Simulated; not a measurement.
ZnPt:

```
CELL_PARAMETERS angstrom
2.86400 0.00000 0.00000
0.00000 2.86400 0.00000
0.00000 0.00000 3.51000
ATOMIC_POSITIONS crystal
Pt 0.00000 0.00000 0.00000
Zn 0.50000 0.50000 0.50000
```

Program: an electronic-structure code. Alike in all runs: task band structure; potentials or basis built-in PAW; no spin polarisation; cell as given; k mesh 9 × 9 × 8; smearing fermi-dirac 0.05 eV.

Task: Order these runs on this cell by their pressure, lowest first.
A. level BLYP; cutoff (eV) 420
B. level r2SCAN; cutoff (eV) 500
C. level LDA; cutoff (eV) 420
D. level PBEsol; cutoff (eV) 420

Result: C (-10.9 GPa), D (-5.8 GPa), B (-3.2 GPa), A (12.8 GPa).

Caveats: the PAW data sets come from PBE, with cores solved anew for the run's functional, which leaves a small shift of forces and pressure; the potentials were made for another functional, which shifts forces and pressure (some runs).

Not every run made on this cell is shown here.

Cost: 4 timed runs behind this (inputs of 2 atoms) took 1.9 to 6.3 s of wall time each, on 2 threads of Arm Neoverse V1 or Arm Neoverse V2. The hosts were shared, so the times are rough. The program was a development build.
